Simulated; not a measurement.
Method: DFT PBE, scalar-relativistic, plane waves, PAW. All cells share a 420 eV cutoff and Γ-centred k meshes spaced at most about 0.3 Å⁻¹ (about 0.25 or finer for metals, 2π included). No spin polarisation.

These are static total energies at zero pressure.

Compare these two cells of GeBi3, each relaxed at this level.

A.

Space group Pm-3m (No. 221). a = 4.887 Å, b = 4.887 Å, c = 4.887 Å, α = 90.00°, β = 90.00°, γ = 90.00°
```tsv
atom	site	symmetry	x	y	z
Ge	1a	m-3m	0.0000	0.0000	0.0000
Bi	3c	4/mm.m	0.0000	0.5000	0.5000
```

B.

Space group P6_3/mmc (No. 194). a = 5.318 Å, b = 5.318 Å, c = 9.786 Å, α = 90.00°, β = 90.00°, γ = 120.00°
```tsv
atom	site	symmetry	x	y	z
Ge	2c	-6m2	0.3333	0.6667	0.2500
Bi	2b	-6m2	0.0000	0.0000	0.2500
Bi	4f	3m.	0.3333	0.6667	0.5723
```

Question: Which is lower in energy, and by how much?

Answer: B is lower, by 25 meV/atom. A has the Cu3Au (L1_2) type, space group Pm-3m (No. 221), 29.2 Å³/atom and no gap on its mesh; B has the anti-Na3As type, space group P6_3/mmc (No. 194), 30.0 Å³/atom and no gap. Counting Bi atoms around Ge (those within 1.25 times the shortest such distance or 1.15 times the sum of covalent radii; a plus sign parts nearer from farther groups; the shortest distance is added where it is long for a bond), A has Ge 12 from 3.5 Å and B has Ge 5+6. Even the lower one lies +0.24 eV/atom against the reference forms of the elements (uncorrected), so neither is stable at this level. Both come from invented guesses.

For metals, differences of a few meV/atom aren't resolved. Spin–orbit coupling, which can matter for Bi, is left out. Cells relaxed within their symmetry can be saddle points.
